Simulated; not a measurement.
Runs of the program on BaO. The structure is cubic, space group Fm-3m (No. 225). The conventional cell has a = 5.500 Å, b = 5.500 Å, c = 5.500 Å, α = 90.00°, β = 90.00°, γ = 90.00°. Ba (site symmetry m-3m) is surrounded by 6 O at 2.75 Å. O (site symmetry m-3m) is surrounded by 6 Ba at 2.75 Å.

```tsv
task	level	potentials or basis	k mesh	cutoff (eV)	basis error allowed	mesh quality	gap on the mesh (eV)	pressure (GPa)	V0 of scaled cells (Å³/atom)	B0 (GPa)
single point	PBE0	all-electron PAW datasets made for the crystal	4 × 4 × 4	360	-	coarse	3.97	1.3	-	-
band structure	LDA	all-electron LAPW, scalar-relativistic	8 × 8 × 8	198	0.001 eV/atom	not flagged	1.83	-2.8	-	-
band structure	PBEsol	all-electron LAPW, scalar-relativistic	8 × 8 × 8	198	0.001 eV/atom	not flagged	1.86	-0.4	-	-
band structure	r2SCAN	all-electron LAPW, scalar-relativistic	8 × 8 × 8	198	0.001 eV/atom	not flagged	2.29	1.9	-	-
equation of state	PBEsol	all-electron LAPW, scalar-relativistic	8 × 8 × 8	-	0.001 eV/atom	not flagged	-	-	20.68	78
equation of state	LDA	all-electron LAPW, scalar-relativistic	8 × 8 × 8	-	0.001 eV/atom	not flagged	-	-	20.06	86
equation of state	r2SCAN	all-electron LAPW, scalar-relativistic	8 × 8 × 8	-	0.001 eV/atom	not flagged	-	-	(b)	76
single point	HSE06	all-electron PAW datasets made for the crystal	4 × 4 × 4	360	-	coarse	(d)	(c)	-	-
single point	PBE	all-electron PAW datasets made for the crystal	4 × 4 × 4	320	-	coarse	1.96	(a)	-	-
```

Alike in all rows: no spin polarisation; cell as given; smearing fermi-dirac 0.05 eV.

Question: Fill in the values left out.

Answer: (a) 3.0; (b) 21.30; (c) 1.4; (d) 3.24.

Caveats: some runs use coarse meshes; spin-orbit coupling is left out, which moves the levels of the heavy elements (some runs).

A k mesh can miss the band edges, and the runs leave out spin-orbit coupling on Ba.

The runs don't all hold the same shells in valence.

Time and hardware: 9 timed runs behind this (inputs of 2 atoms) took 2.4 to 33 s of wall time each (median 18 s), on one thread of Intel Xeon 6975P-C (Granite Rapids). Of these: PBE single point, 2.4 s; LDA band structure, 6.1 s; r2SCAN band structure, 7.7 s; HSE06 single point, 20 s; PBEsol equation of state, 23 s; r2SCAN equation of state, 33 s. Each time covers all that its run computed. The hosts were shared, and the program was a development build.
